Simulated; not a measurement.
Structure relaxation of AlH₃

All numbers below come from an electronic-structure code, DFT PBE, scalar-relativistic, plane waves, PAW. Cutoff 420 eV, Γ-centred k mesh, Gaussian smearing, no spin polarisation in the final step.

A relaxed cell is given with its space group left out.

```
Al H
1.0
     0.00000    4.53677    4.53677
     4.53677    0.00000    4.53677
     4.53677    4.53677    0.00000
Al H
4 12
Cartesian
  5.6710 3.4026 3.4026
  3.4026 5.6710 3.4026
  3.4026 3.4026 5.6710
  5.6710 5.6710 5.6710
  4.5368 4.5368 2.7694
  4.5368 4.5368 6.3042
  4.5368 2.7694 4.5368
  4.5368 6.3042 4.5368
  2.7694 4.5368 4.5368
  6.3042 4.5368 4.5368
  6.8051 6.8051 8.5726
  6.8051 6.8051 5.0377
  6.8051 8.5726 6.8051
  6.8051 5.0377 6.8051
  8.5726 6.8051 6.8051
  5.0377 6.8051 6.8051
```

The zero of energy is the elements' standard structures at the same level (H₂ as a molecule); no fitted shifts are applied.

Question: What space group does it have?

Answer: Fd-3m (No. 227). Conventional cell: a = 9.074 Å. Al has 6 H at 1.72 Å; H has 2 Al at 1.72 Å.

Question: What is its formation energy per atom?

Answer: -0.012 eV/atom.

Question: Is it a metal?

Answer: No, the gap on the 6×6×6 mesh is 3.11 eV.

The final run used a 6×6×6 mesh on its 16-atom cell and 0.02 eV smearing.

Cost: 2 runs of about 0.19 core-minutes in all, on Intel Xeon 6975P-C (Granite Rapids) (shared hosts).